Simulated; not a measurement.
# MoSe2: relaxation, part 2 of 3

Aim: relax MoSe2.

DFT PBE+D3(BJ), scalar-relativistic, plane waves, PAW. Earlier steps stand in the parts before.

### Step 3. The relaxation

Contents of input.yaml:

```yaml
crystal:
  lattice:
    - [3.3210629485, 0.0, 0.0]
    - [-1.6605314743, 2.876124881, 0.0]
    - [0.0, 0.0, 22.89380692]
  atoms:
    - { symbol: Mo, position: [0.66666667, 0.33333333, 0.14803655] }
    - { symbol: Mo, position: [0.33333333, 0.66666667, 0.85196345] }
    - { symbol: Se, position: [0.33333333, 0.66666667, 0.22023794] }
    - { symbol: Se, position: [0.66666667, 0.33333333, 0.92423917] }
    - { symbol: Se, position: [0.33333333, 0.66666667, 0.07576083] }
    - { symbol: Se, position: [0.66666667, 0.33333333, 0.77976206] }
basis:
  ecutwfc: 420
kpoints:
  mp_grid: { grid: [9, 9, 2] }
hamiltonian:
  xc: pbe
  pseudopotentials: { kind: paw, paw: { folder: soft_1 } }
  dispersion: d3bj
scf:
  occupations: { method: gaussian, width: 0.02 }
output:
  forces: true
  stress: true
  eigenvalues: true
relax:
  adjacent_minimum: "off"
  f_tol: 0.005
  max_steps: 80
  cell: { stress_tol: 0.05 }
```

Command:

```sh
dft run input.yaml --threads 2 --pin off --max-ram 6144MiB --backend cpu --events-out ev --progress --plain --runs-dir out
```

Log:

```text
Warning: RAYON_NUM_THREADS=2 ignored (pool sized by the plan → 2); use --threads N
Engine: dft, aarch64-unknown-linux-gnu
Pseudopotentials: kind: paw
Pseudopotential: Mo, paw, valence charge 14, recommended cutoff 420 eV (normal), <dir>
Pseudopotential: Se, paw, valence charge 16, recommended cutoff 420 eV (normal), <dir>
Functional definition: PBE
  parameter kappa = 0.804
  parameter beta = 0.06672455060314922
  exchange = pbe_x(kappa = kappa, mu = beta*pi^2/3)
  correlation = pbe_c(beta = beta)
Crystal: 6 atoms, lattice volume = 218.677 Å³
Basis set: ecut = 420 eV, 4337 PW (Γ), exchange–correlation on 48×48×320 points (8 copies of the dense FFT grid, shifted against one another)
Bands: 56, of which v1, the nominal top of the filled ones, is band 46 counted from 1 (45 counted from 0)
Symmetry: 12 space group operations
Space group: P-3m1 (ITA 164), of the structure as read, at distance tolerance 6.0e-5 Å
k-points: 24 of 162
Non-local potential: Mo, projectors of the file, l = 0: 3, l = 1: 2, l = 2: 2, l = 3: 1
Non-local potential: Se, projectors of the file, l = 0: 2, l = 1: 2, l = 2: 3, l = 3: 1
PAW form: soft (Blöchl's): semilocal exchange-correlation on the pseudo side does not see the compensation charge
PAW one-centre angular grid: Mo, 590 points (default); XC on 64 Gauss nodes
PAW one-centre angular grid: Se, 590 points (default); XC on 64 Gauss nodes
Initial density: superposition of atomic densities (neutral atoms: chi_scale 0, normalization atom)
Initial wavefunctions: pseudopotential atomic-orbital guess
Functional: x = pbe(κ = 0.804, μ = 0.2195149727645171), c = pbe(β = 0.06672455060314922)
SCF iter   1: F=—  HF=-31796.905012 eV  |F-HF|=—  |Δ(HF+E_count)|=         —  Δρ=5.27e-2  dr2=9.14e0  ethr=3.10e-3  ⟨swp⟩=8.3  Hψ=5278  notcnv=0
preconditioner: auto → Resta (q_TF=auto, 2.362 Å⁻¹)  ε∞=3.8  [insulator: Δε(μ)=1.389 eV  Ē_g=8.975 eV  σ=0.020 eV  W_gap=1.00  n_scr=58 (ndim 8)  ℏωp=15.1 eV  f_vac=0.423  D(μ)=0.00/eV (n_scr^D=0)  ε∞_Penn≈3.8  vacuum switching on, ρ_ref=5.8e-3 e/Å³]
SCF iter   2: F=—  HF=-31795.539232 eV  |F-HF|=—  |Δ(HF+E_count)|=    1.37e0  Δρ=2.53e-2  dr2=4.84e0  ethr=3.10e-3  ⟨swp⟩=3.5  Hψ=2823  notcnv=0  defer=48
SCF iter   3: F=—  HF=-31794.991101 eV  |F-HF|=—  |Δ(HF+E_count)|=   5.48e-1  Δρ=1.36e-2  dr2=4.41e-1  ethr=3.10e-3  ⟨swp⟩=2.2  Hψ=1815  notcnv=0  defer=48
SCF iter   4: F=—  HF=-31794.885183 eV  |F-HF|=—  |Δ(HF+E_count)|=   1.06e-1  Δρ=2.79e-3  dr2=3.31e-2  ethr=4.80e-4  ⟨swp⟩=2.8  Hψ=2045  notcnv=0  defer=48
SCF iter   5: F=—  HF=-31794.883562 eV  |F-HF|=—  |Δ(HF+E_count)|=   1.62e-3  Δρ=9.65e-4  dr2=3.57e-3  ethr=3.60e-5  ⟨swp⟩=3.7  Hψ=2578  notcnv=0  defer=48
SCF iter   6: F=—  HF=-31794.883256 eV  |F-HF|=—  |Δ(HF+E_count)|=   3.06e-4  Δρ=2.64e-4  dr2=5.88e-4  ethr=3.88e-6  ⟨swp⟩=2.7  Hψ=2519  notcnv=0  defer=48
SCF iter   7: F=—  HF=-31794.883378 eV  |F-HF|=—  |Δ(HF+E_count)|=   1.22e-4  Δρ=2.57e-4  dr2=9.73e-4  ethr=6.40e-7  ⟨swp⟩=2.3  Hψ=1966  notcnv=0  defer=48
SCF iter   8: F=—  HF=-31794.883320 eV  |F-HF|=—  |Δ(HF+E_count)|=   5.77e-5  Δρ=1.69e-4  dr2=1.97e-4  ethr=6.40e-7  ⟨swp⟩=1.7  Hψ=1358  notcnv=0  defer=48
SCF iter   9: F=—  HF=-31794.883299 eV  |F-HF|=—  |Δ(HF+E_count)|=   2.12e-5  Δρ=3.44e-5  dr2=7.78e-6  ethr=2.14e-7  ⟨swp⟩=2.0  Hψ=1403  notcnv=0  defer=48
SCF iter  10: F=—  HF=-31794.883210 eV  |F-HF|=—  |Δ(HF+E_count)|=   8.95e-5  Δρ=4.91e-6  dr2=1.06e-7  ethr=8.45e-9  ⟨swp⟩=2.0  Hψ=1726  notcnv=0  defer=48
iter 11 did not close the SCF: its close was put off until two iterations running show no level that it waits for move by more than its bar (scf_convergence_deferred on its scf_iter line)
SCF iter  11: F=-31794.883210 eV  HF=-31794.883210 eV  |F-HF|=2.09e-9  |Δ(HF+E_count)|=   7.98e-8  Δρ=1.57e-6  dr2=8.75e-9  ethr=1.09e-10  ⟨swp⟩=13.6  Hψ=6242  notcnv=0
iter 12 did not close the SCF: its close was put off until two iterations running show no level that it waits for move by more than its bar (scf_convergence_deferred on its scf_iter line)
SCF iter  12: F=-31794.883210 eV  HF=-31794.883210 eV  |F-HF|=1.22e-9  |Δ(HF+E_count)|=   4.30e-9  Δρ=6.11e-7  dr2=1.73e-9  ethr=9.51e-12  ⟨swp⟩=2.5  Hψ=4643  notcnv=0
SCF iter  13: F=-31794.883210 eV  HF=-31794.883210 eV  |F-HF|=4.00e-11  |Δ(HF+E_count)|=  2.40e-10  Δρ=2.00e-7  dr2=8.08e-11  ethr=1.88e-12  ⟨swp⟩=1.8  Hψ=3975  notcnv=0
SCF 1 converged in 13 iterations: F = -31794.883210 eV  dr2 = 8.08e-11
relax step   1: F+E_penalty+E_count = -31794.88320979 eV  Δ(F+E_penalty+E_count) = +0.000e0 eV  max|allowed force component| = 1.999e-1 eV/Å  Δτ_max = 0.0000 Å  P = -0.845 GPa  Ω = 218.677 Å³  (13 SCF iters, dr2 threshold 1.00e-7 eV, accepted)
[... from here on, the SCF cycles and remarks between the steps are left out ...]
relax step   2: F+E_penalty+E_count = -31794.87152346 eV  Δ(F+E_penalty+E_count) = +1.169e-2 eV  max|allowed force component| = 4.175e-1 eV/Å  Δτ_max = 0.1931 Å  P = +0.299 GPa  Ω = 202.834 Å³  energy of the carried Pulay correction = +1.375e-3 eV  (10 SCF iters, dr2 threshold 6.00e-7 eV, rejected (line search))
relax step   3: F+E_penalty+E_count = -31794.93661744 eV  Δ(F+E_penalty+E_count) = -5.341e-2 eV  max|allowed force component| = 5.458e-2 eV/Å  Δτ_max = 0.0934 Å  P = -0.244 GPa  Ω = 211.240 Å³  energy of the carried Pulay correction = +6.329e-4 eV  (14 SCF iters, accepted)
relax step   4: F+E_penalty+E_count = -31794.94848816 eV  Δ(F+E_penalty+E_count) = -1.187e-2 eV  max|allowed force component| = 3.014e-2 eV/Å  Δτ_max = 0.0971 Å  P = -0.016 GPa  Ω = 207.904 Å³  energy of the carried Pulay correction = +9.241e-4 eV  (8 SCF iters, dr2 threshold 3.08e-7 eV, accepted)
relax step   5: F+E_penalty+E_count = -31794.94825524 eV  Δ(F+E_penalty+E_count) = +2.329e-4 eV  max|allowed force component| = 7.073e-2 eV/Å  Δτ_max = 0.0099 Å  P = +0.210 GPa  Ω = 207.348 Å³  energy of the carried Pulay correction = +9.730e-4 eV  (7 SCF iters, dr2 threshold 5.68e-8 eV, rejected (line search))
relax step   6: F+E_penalty+E_count = -31794.94862121 eV  Δ(F+E_penalty+E_count) = -1.330e-4 eV  max|allowed force component| = 1.545e-3 eV/Å  Δτ_max = 0.0051 Å  P = -0.002 GPa  Ω = 208.008 Å³  energy of the carried Pulay correction = +9.149e-4 eV  (10 SCF iters, accepted)
relax step   7: F+E_penalty+E_count = -31794.94868819 eV  Δ(F+E_penalty+E_count) = -6.699e-5 eV  max|allowed force component| = 7.218e-3 eV/Å  Δτ_max = 0.0075 Å  P = +0.015 GPa  Ω = 207.757 Å³  energy of the carried Pulay correction = +9.370e-4 eV  (10 SCF iters, accepted)
relax step   8: F+E_penalty+E_count = -31794.94888592 eV  Δ(F+E_penalty+E_count) = -1.977e-4 eV  max|allowed force component| = 2.320e-2 eV/Å  Δτ_max = 0.0233 Å  P = +0.048 GPa  Ω = 206.847 Å³  energy of the carried Pulay correction = +1.017e-3 eV  (9 SCF iters, dr2 threshold 3.26e-9 eV, accepted)
relax step   9: F+E_penalty+E_count = -31794.94950688 eV  Δ(F+E_penalty+E_count) = -6.210e-4 eV  max|allowed force component| = 5.930e-2 eV/Å  Δτ_max = 0.0824 Å  P = +0.130 GPa  Ω = 203.579 Å³  energy of the carried Pulay correction = +1.308e-3 eV  (11 SCF iters, dr2 threshold 3.36e-8 eV, accepted)
relax step  10: F+E_penalty+E_count = -31794.95034536 eV  Δ(F+E_penalty+E_count) = -8.385e-4 eV  max|allowed force component| = 9.062e-2 eV/Å  Δτ_max = 0.1190 Å  P = +0.210 GPa  Ω = 199.045 Å³  energy of the carried Pulay correction = +1.720e-3 eV  (9 SCF iters, dr2 threshold 2.20e-7 eV, accepted)
relax step  11: F+E_penalty+E_count = -31794.95159637 eV  Δ(F+E_penalty+E_count) = -1.251e-3 eV  max|allowed force component| = 1.052e-1 eV/Å  Δτ_max = 0.1374 Å  P = +0.264 GPa  Ω = 193.986 Å³  energy of the carried Pulay correction = +2.190e-3 eV  (9 SCF iters, dr2 threshold 5.13e-7 eV, accepted)
relax step  12: F+E_penalty+E_count = -31794.95436867 eV  Δ(F+E_penalty+E_count) = -2.772e-3 eV  max|allowed force component| = 8.917e-2 eV/Å  Δτ_max = 0.1946 Å  P = +0.240 GPa  Ω = 187.217 Å³  energy of the carried Pulay correction = +2.836e-3 eV  (11 SCF iters, dr2 threshold 6.00e-7 eV, accepted)
relax step  13: F+E_penalty+E_count = -31794.95756002 eV  Δ(F+E_penalty+E_count) = -3.191e-3 eV  max|allowed force component| = 1.034e-1 eV/Å  Δτ_max = 0.1951 Å  P = +0.280 GPa  Ω = 180.137 Å³  energy of the carried Pulay correction = +3.537e-3 eV  (11 SCF iters, dr2 threshold 4.97e-7 eV, accepted)
relax step  14: F+E_penalty+E_count = -31794.95616743 eV  Δ(F+E_penalty+E_count) = +1.393e-3 eV  max|allowed force component| = 2.190e-1 eV/Å  Δτ_max = 0.1974 Å  P = -0.780 GPa  Ω = 175.768 Å³  energy of the carried Pulay correction = +3.982e-3 eV  (9 SCF iters, dr2 threshold 6.00e-7 eV, rejected (line search))
relax step  15: F+E_penalty+E_count = -31794.96024107 eV  Δ(F+E_penalty+E_count) = -2.681e-3 eV  max|allowed force component| = 2.205e-2 eV/Å  Δτ_max = 0.0968 Å  P = +0.034 GPa  Ω = 176.980 Å³  energy of the carried Pulay correction = +3.857e-3 eV  (13 SCF iters, accepted)
relax step  16: F+E_penalty+E_count = -31794.96157619 eV  Δ(F+E_penalty+E_count) = -1.335e-3 eV  max|allowed force component| = 3.800e-2 eV/Å  Δτ_max = 0.0976 Å  P = -0.047 GPa  Ω = 175.391 Å³  energy of the carried Pulay correction = +4.020e-3 eV  (9 SCF iters, dr2 threshold 3.04e-8 eV, accepted)
relax step  17: F+E_penalty+E_count = -31794.96519382 eV  Δ(F+E_penalty+E_count) = -3.618e-3 eV  max|allowed force component| = 6.822e-2 eV/Å  Δτ_max = 0.1427 Å  P = +0.222 GPa  Ω = 170.132 Å³  energy of the carried Pulay correction = +4.570e-3 eV  (9 SCF iters, dr2 threshold 9.03e-8 eV, accepted)
relax step  18: F+E_penalty+E_count = -31794.97036099 eV  Δ(F+E_penalty+E_count) = -5.167e-3 eV  max|allowed force component| = 8.285e-2 eV/Å  Δτ_max = 0.1947 Å  P = +0.259 GPa  Ω = 164.575 Å³  energy of the carried Pulay correction = +5.167e-3 eV  (9 SCF iters, dr2 threshold 2.91e-7 eV, accepted)
relax step  19: F+E_penalty+E_count = -31794.97589121 eV  Δ(F+E_penalty+E_count) = -5.530e-3 eV  max|allowed force component| = 1.348e-1 eV/Å  Δτ_max = 0.1934 Å  P = +0.476 GPa  Ω = 159.363 Å³  energy of the carried Pulay correction = +5.744e-3 eV  (9 SCF iters, dr2 threshold 4.98e-7 eV, accepted)
relax step  20: F+E_penalty+E_count = -31794.98552174 eV  Δ(F+E_penalty+E_count) = -9.631e-3 eV  max|allowed force component| = 6.511e-2 eV/Å  Δτ_max = 0.1994 Å  P = +0.216 GPa  Ω = 155.271 Å³  energy of the carried Pulay correction = +6.207e-3 eV  (9 SCF iters, dr2 threshold 6.00e-7 eV, accepted)
relax step  21: F+E_penalty+E_count = -31794.99523123 eV  Δ(F+E_penalty+E_count) = -9.709e-3 eV  max|allowed force component| = 1.074e-1 eV/Å  Δτ_max = 0.1952 Å  P = -0.080 GPa  Ω = 150.692 Å³  energy of the carried Pulay correction = +6.739e-3 eV  (9 SCF iters, dr2 threshold 2.65e-7 eV, accepted)
relax step  22: F+E_penalty+E_count = -31795.00950199 eV  Δ(F+E_penalty+E_count) = -1.427e-2 eV  max|allowed force component| = 1.111e-1 eV/Å  Δτ_max = 0.1984 Å  P = +0.318 GPa  Ω = 145.764 Å³  energy of the carried Pulay correction = +7.325e-3 eV  (9 SCF iters, dr2 threshold 6.00e-7 eV, accepted)
relax step  23: F+E_penalty+E_count = -31795.02789895 eV  Δ(F+E_penalty+E_count) = -1.840e-2 eV  max|allowed force component| = 1.674e-1 eV/Å  Δτ_max = 0.1962 Å  P = -0.172 GPa  Ω = 142.328 Å³  energy of the carried Pulay correction = +7.743e-3 eV  (11 SCF iters, dr2 threshold 6.00e-7 eV, accepted)
relax step  24: F+E_penalty+E_count = -31795.04613505 eV  Δ(F+E_penalty+E_count) = -1.824e-2 eV  max|allowed force component| = 2.858e-1 eV/Å  Δτ_max = 0.1900 Å  P = +0.494 GPa  Ω = 137.496 Å³  energy of the carried Pulay correction = +8.345e-3 eV  (9 SCF iters, dr2 threshold 6.00e-7 eV, accepted)
relax step  25: F+E_penalty+E_count = -31795.07890023 eV  Δ(F+E_penalty+E_count) = -3.277e-2 eV  max|allowed force component| = 7.976e-2 eV/Å  Δτ_max = 0.1988 Å  P = -0.141 GPa  Ω = 133.933 Å³  energy of the carried Pulay correction = +8.799e-3 eV  (9 SCF iters, dr2 threshold 6.00e-7 eV, accepted)
relax step  26: F+E_penalty+E_count = -31795.11491169 eV  Δ(F+E_penalty+E_count) = -3.601e-2 eV  max|allowed force component| = 2.453e-1 eV/Å  Δτ_max = 0.1954 Å  P = +0.443 GPa  Ω = 130.571 Å³  energy of the carried Pulay correction = +9.235e-3 eV  (9 SCF iters, dr2 threshold 4.11e-7 eV, accepted)
relax step  27: F+E_penalty+E_count = -31795.15611849 eV  Δ(F+E_penalty+E_count) = -4.121e-2 eV  max|allowed force component| = 1.170e-1 eV/Å  Δτ_max = 0.1982 Å  P = -0.067 GPa  Ω = 126.875 Å³  energy of the carried Pulay correction = +9.725e-3 eV  (8 SCF iters, dr2 threshold 6.00e-7 eV, accepted)
relax step  28: F+E_penalty+E_count = -31795.20292210 eV  Δ(F+E_penalty+E_count) = -4.680e-2 eV  max|allowed force component| = 1.231e-1 eV/Å  Δτ_max = 0.1950 Å  P = -0.081 GPa  Ω = 124.078 Å³  energy of the carried Pulay correction = +1.010e-2 eV  (8 SCF iters, dr2 threshold 6.00e-7 eV, accepted)
relax step  29: F+E_penalty+E_count = -31795.24746951 eV  Δ(F+E_penalty+E_count) = -4.455e-2 eV  max|allowed force component| = 1.585e-1 eV/Å  Δτ_max = 0.1989 Å  P = +0.237 GPa  Ω = 120.858 Å³  energy of the carried Pulay correction = +1.054e-2 eV  (8 SCF iters, dr2 threshold 6.00e-7 eV, accepted)
relax step  30: F+E_penalty+E_count = -31795.28060588 eV  Δ(F+E_penalty+E_count) = -3.314e-2 eV  max|allowed force component| = 6.576e-2 eV/Å  Δτ_max = 0.1938 Å  P = -0.146 GPa  Ω = 119.013 Å³  energy of the carried Pulay correction = +1.080e-2 eV  (8 SCF iters, dr2 threshold 6.00e-7 eV, accepted)
relax step  31: F+E_penalty+E_count = -31795.27750123 eV  Δ(F+E_penalty+E_count) = +3.105e-3 eV  max|allowed force component| = 1.984e-1 eV/Å  Δτ_max = 0.1958 Å  P = +0.834 GPa  Ω = 119.333 Å³  energy of the carried Pulay correction = +1.076e-2 eV  (9 SCF iters, dr2 threshold 2.70e-7 eV, rejected (line search))
relax step  32: F+E_penalty+E_count = -31795.28686379 eV  Δ(F+E_penalty+E_count) = -6.258e-3 eV  max|allowed force component| = 2.282e-2 eV/Å  Δτ_max = 0.0933 Å  P = +0.052 GPa  Ω = 118.241 Å³  energy of the carried Pulay correction = +1.091e-2 eV  (12 SCF iters, accepted)
relax step  33: F+E_penalty+E_count = -31795.28741349 eV  Δ(F+E_penalty+E_count) = -5.497e-4 eV  max|allowed force component| = 1.323e-2 eV/Å  Δτ_max = 0.0221 Å  P = -0.056 GPa  Ω = 118.516 Å³  energy of the carried Pulay correction = +1.087e-2 eV  (6 SCF iters, dr2 threshold 2.91e-7 eV, accepted)
relax step  34: F+E_penalty+E_count = -31795.28748011 eV  Δ(F+E_penalty+E_count) = -6.662e-5 eV  max|allowed force component| = 4.959e-4 eV/Å  Δτ_max = 0.0034 Å  P = +0.001 GPa  Ω = 118.432 Å³  energy of the carried Pulay correction = +1.088e-2 eV  (6 SCF iters, dr2 threshold 6.47e-8 eV, accepted)
relax step  35: F+E_penalty+E_count = -31795.28432879 eV  Δ(F+E_penalty+E_count) = +3.151e-3 eV  max|allowed force component| = 1.406e-3 eV/Å  Δτ_max = 0.0000 Å  P = -0.006 GPa  Ω = 118.432 Å³  stress off target by 1.40e-2 GPa  SCF on the basis re-selected at this cell (its energy is not comparable with the rows above)  (7 SCF iters)
basis re-selected at this cell: Δ(F+E_penalty+E_count) = +3.151e-3 eV, ΔP = -0.007 GPa vs the last step (what re-selecting the basis moved, of the pressure what is left beyond the Pulay correction that the steps carried, after the strain that the cell walked since its last selection, with what the two solves' SCF thresholds leave and, on support functions, any second-order correction that the steps lacked; it is no measure of the basis error at this ecutwfc). The dense FFT grid was sized anew with the basis: this SCF ran on 24×24×90 points, the steps before it on 24×24×160, so part of this shift can come from that change (see relax.cell in the input reference). This SCF's stress stands 1.40e-2 GPa from its target on what of the cell is left free (relax.cell.stress_tol is 5.00e-2 GPa) and its largest allowed force component is 1.41e-3 eV/Å (relax.f_tol is 5.00e-3 eV/Å): within both
SCF converged after 7 iterations
Free energy (F): -31795.284329 eV
Harris-Foulkes:  -31795.284329 eV  (|F-HF|=3.27e-11)
Internal energy: -31795.284329 eV  (E = F + TS)
E sigma→0 (E₀):  -31795.284329 eV
Fermi energy:    12.923033 eV
--- Per-component energies (eV) ---
  E_band       = -1625.222954
  E_kinetic    = 1290.688790
  E_local      = -12334.628436  (includes V_loc(G=0)·N_el)
  E_nonlocal   = -1119.743752
  E_hartree    = 6207.029833
  E_xc         = -695.309861
  E_vxc        = -804.366705  (∫ρ·V_xc dr)
  E_paw        = -14943.735086  (= ΣΔE_a)
  E_vpaw       = -1071.231217  (= ΣTr[D̂ρ^β])
  E_aug_tail   = -0.001460  (compensation charges beyond the density's cutoff)
  E_ewald      = -10196.709130
  E_disp       = -2.875227  (pairwise vdW)
  E_smearing   = -0.000000  (= −TS)
  E_closure    = -0.000000  (closes the sum)
  Σ components = -31795.284329   (vs F -31795.284329, Δ=0.00e0)
--- Forces (eV/Å), atoms counted from 1 ---
  atom   1  Mo     0.00000000    -0.00000000     0.00024758
  atom   2  Mo     0.00000000     0.00000000    -0.00024758
  atom   3  Se     0.00000000     0.00000000     0.00140630
  atom   4  Se     0.00000000    -0.00000000     0.00041810
  atom   5  Se     0.00000000     0.00000000    -0.00041810
  atom   6  Se    -0.00000000    -0.00000000    -0.00140630
  max |Σ_I F_I| component: 8.10e-18 eV/Å
--- Stress (GPa, compression-positive) ---
       -0.002059       0.000000      -0.000000
        0.000000      -0.002059      -0.000000
       -0.000000      -0.000000      -0.013961
  P = ⅓ Tr σ = -0.0060 GPa (-0.060 kbar)
--- Band table (eV; the first three rows and the last of 24) ---
  k-point 0: bands = ["-48.7000", "-48.7000", "-35.3200", "-35.3200", "-35.3200", "-35.3200", "-35.3197", "-35.3197", "-35.3196", "-35.3196", "-35.2848", "-35.2848", "-35.2843", "-35.2843", "-35.2838", "-35.2838", "-35.2834", "-35.2834", "-35.2711", "-35.2708", "-35.2691", "-35.2687", "-22.8642", "-22.8642", "-22.6622", "-22.6622", "-22.6622", "-22.6622", "-2.4401", "-2.0699", "-1.5322", "-0.9873", "5.8992", "7.2080", "8.9389", "9.9787", "9.9787", "9.9995", "9.9995", "10.9585", "10.9585", "11.0200", "11.0200", "11.3087", "11.8102", "12.4969", "14.9646", "14.9646", "15.0528", "15.0528", "15.1061", "15.1061", "15.3590", "15.3590", "17.8652", "18.3708"]
[... 3 lines left out ...]
--- Relaxed structure (34 steps of the walk, 30 accepted, 1 SCFs on fresh bases) ---
  F+E_penalty+E_count = -31795.28432879 eV   max|allowed force component| = 1.406e-3 eV/Å   (the final SCF, on the basis selected at the relaxed cell)
  cell:  # Å, volume = 118.4317 Å³
    - [3.276890008647549, 2.8483512528075822e-11, 1.2881410919738293e-32]
    - [-1.6384450043484422, 2.837869992881945, -4.4688576637379e-32]
    - [8.879823690003422e-32, -3.044510979429744e-31, 12.735431006307667]
  atoms:
    - { symbol: Mo, position: [0.6666666666666667, 0.33333333333333326, 0.2499603559278679] }
    - { symbol: Mo, position: [0.33333333333333337, 0.6666666666666666, 0.7500396440721319] }
    - { symbol: Se, position: [0.33333333333333337, 0.6666666666666666, 0.38140234597907363] }
    - { symbol: Se, position: [0.6666666666666667, 0.33333333333333326, 0.8814817108606626] }
    - { symbol: Se, position: [0.33333333333333337, 0.6666666666666666, 0.11851828913933751] }
    - { symbol: Se, position: [0.6666666666666667, 0.33333333333333326, 0.6185976540209264] }
```

It took 10 min on 2 threads of Arm Neoverse N1, shared host; peak memory 0.62 GiB.

Step by step:

| step | energy from step 1 (eV/cell) | largest force component (eV/Å) | pressure (GPa) | volume (Å³) |
| --- | --- | --- | --- | --- |
| 1 | 0.0000 | 0.1999 | -0.84 | 218.68 |
| 2 | 0.0117 | 0.4175 | 0.30 | 202.83 |
| 3 | -0.0534 | 0.0546 | -0.24 | 211.24 |
| 4 | -0.0653 | 0.0301 | -0.02 | 207.90 |
| 5 | -0.0650 | 0.0707 | 0.21 | 207.35 |
| 6 | -0.0654 | 0.0015 | 0.00 | 208.01 |
| 7 | -0.0655 | 0.0072 | 0.02 | 207.76 |
| 8 | -0.0657 | 0.0232 | 0.05 | 206.85 |
| 9 | -0.0663 | 0.0593 | 0.13 | 203.58 |
| 10 | -0.0671 | 0.0906 | 0.21 | 199.05 |
| 11 | -0.0684 | 0.1052 | 0.26 | 193.99 |
| 12 | -0.0712 | 0.0892 | 0.24 | 187.22 |
| 13 | -0.0743 | 0.1034 | 0.28 | 180.14 |
| 14 | -0.0730 | 0.2190 | -0.78 | 175.77 |
| 15 | -0.0770 | 0.0220 | 0.03 | 176.98 |
| 16 | -0.0784 | 0.0380 | -0.05 | 175.39 |
| 17 | -0.0820 | 0.0682 | 0.22 | 170.13 |
| 18 | -0.0872 | 0.0828 | 0.26 | 164.57 |
| 19 | -0.0927 | 0.1348 | 0.48 | 159.36 |
| 20 | -0.1023 | 0.0651 | 0.22 | 155.27 |
| 21 | -0.1120 | 0.1074 | -0.08 | 150.69 |
| 22 | -0.1263 | 0.1111 | 0.32 | 145.76 |
| 23 | -0.1447 | 0.1674 | -0.17 | 142.33 |
| 24 | -0.1629 | 0.2858 | 0.49 | 137.50 |
| 25 | -0.1957 | 0.0798 | -0.14 | 133.93 |
| 26 | -0.2317 | 0.2453 | 0.44 | 130.57 |
| 27 | -0.2729 | 0.1170 | -0.07 | 126.88 |
| 28 | -0.3197 | 0.1231 | -0.08 | 124.08 |
| 29 | -0.3643 | 0.1585 | 0.24 | 120.86 |
| 30 | -0.3974 | 0.0658 | -0.15 | 119.01 |
| 31 | -0.3943 | 0.1984 | 0.83 | 119.33 |
| 32 | -0.4037 | 0.0228 | 0.05 | 118.24 |
| 33 | -0.4042 | 0.0132 | -0.06 | 118.52 |
| 34 | -0.4043 | 0.0005 | 0.00 | 118.43 |
| 35 | -0.4011 | 0.0014 | -0.01 | 118.43 |

Step 1 is the start. Step 35 repeats the geometry before it on a plane-wave basis chosen anew for that cell, so its energy need not be comparable with the rows above. Steps 2, 5, 14, 31 were tried and not accepted.

|  | before | after | change |
| --- | --- | --- | --- |
| a (Å) | 3.321 | 3.277 | -1.3 % |
| b (Å) | 3.321 | 3.277 | -1.3 % |
| c (Å) | 22.894 | 12.735 | -44.4 % |
| volume (Å³/atom) | 36.45 | 19.74 | -45.8 % |
| shortest distance (Å) | 2.532 | 2.526 | -0.2 % |
| space group (0.01 Å) | P-3m1 | P6_3/mmc | changed |

Forces and stress were held to the start's 12 operations: a distortion of lower symmetry was not tested.

[end of part 2 of 3]
